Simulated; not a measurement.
HgS, 2 atoms in the cell. Symmetry: F-43m, No. 216, cubic system. Conventional cell: a = 5.852 Å, b = 5.852 Å, c = 5.852 Å, α = 90.00°, β = 90.00°, γ = 90.00°. Around Hg (site symmetry -43m) lie 4 S at 2.53 Å. S (site symmetry -43m) is surrounded by 4 Hg at 2.53 Å. Measurements of this composition are mostly on another form, of space group No. 152.

* Program: an electronic-structure code
* Task: single point
* Functional: r2SCAN0
* Potentials or basis: built-in PAW
* Cutoff: 500 eV (not typed: the program's choice for these potentials)
* k mesh: 5 × 5 × 5
* Occupations: methfessel-paxton, width 0.1 eV
* Spin: spin-orbit coupling, no magnetisation

Potentials or basis: built-in PAW.

Run with:

```console
$ dft run input.yaml --threads 1 --pin off --max-ram 2560MiB --backend cpu --events-out ev --progress --plain --runs-dir out
```

Hardware: 1 thread of AMD EPYC 9R45 96-Core Processor (Zen 5), on a shared host.

Question: How long does it take, and how much memory?

Answer: Run time: 80 s on 1 thread of AMD EPYC 9R45 96-Core Processor (Zen 5), on a shared host, peak memory 1.8 GiB. Counts: scf iterations 23, plane waves 1243, k points 10, bands 34.
